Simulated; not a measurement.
Crystal: AlRh.

```xyz
2
Lattice="2.9773 0.0000 0.0000 0.0000 2.9773 0.0000 0.0000 0.0000 2.9773" Properties=species:S:1:pos:R:3 pbc="T T T"
Rh    1.4887    1.4887    1.4887
Al    0.0000    0.0000    0.0000
```

The cell comes from a database or a generator and needn't be the stable form of this composition.

| Property | Result |
| --- | --- |
| Program | unnamed code |
| Task | relaxation of cell and atoms |
| Functional | RPBE |
| Potentials or basis | built-in PAW |
| Cutoff | 420 eV (not typed: the program's choice for these potentials) |
| k mesh | 9 × 9 × 9 |
| Occupations | fermi-dirac, width 0.05 eV |
| Spin | no spin polarisation |

At the start: volume 13.20 Å³/atom.

Task: How do energy, volume and symmetry change on relaxing?

Result: It ends after 5 steps and the volume is 13.76 Å³/atom (+4.3 %); space group Pm-3m (No. 221, to 0.05 Å).

Step by step:
```tsv
step	energy change (eV)	largest force (eV/Å)	volume (Å³)
1	0.0000	0.0000	26.39
2	-0.0276	0.0000	27.66
3	-0.0282	0.0000	27.53
4	-0.0282	0.0000	27.52
5	-0.0289	0.0000	27.52
```

Final structure:
```xyz
2
Lattice="3.0191 0.0000 0.0000 0.0000 3.0191 0.0000 0.0000 0.0000 3.0191" Properties=species:S:1:pos:R:3 pbc="T T T"
Rh    1.5096    1.5096    1.5096
Al    0.0000    0.0000    0.0000
```

Caveat: the plane-wave basis is chosen anew once the cell has moved, so the energies of steps on either side of that aren't comparable; the PAW data sets come from PBE, with cores solved anew for the run's functional, which leaves a small shift of forces and pressure.

The RPBE cell relaxation behind this (2 atoms in its input) took 2.2 s of wall time on 2 threads of Arm Neoverse V2, with a peak memory of 0.29 GiB. The command was `dft run input.yaml --threads 2 --pin off --max-ram 5632MiB --backend cpu --events-out ev --progress --plain --runs-dir out`. The host was shared with other jobs. The program was a development build.
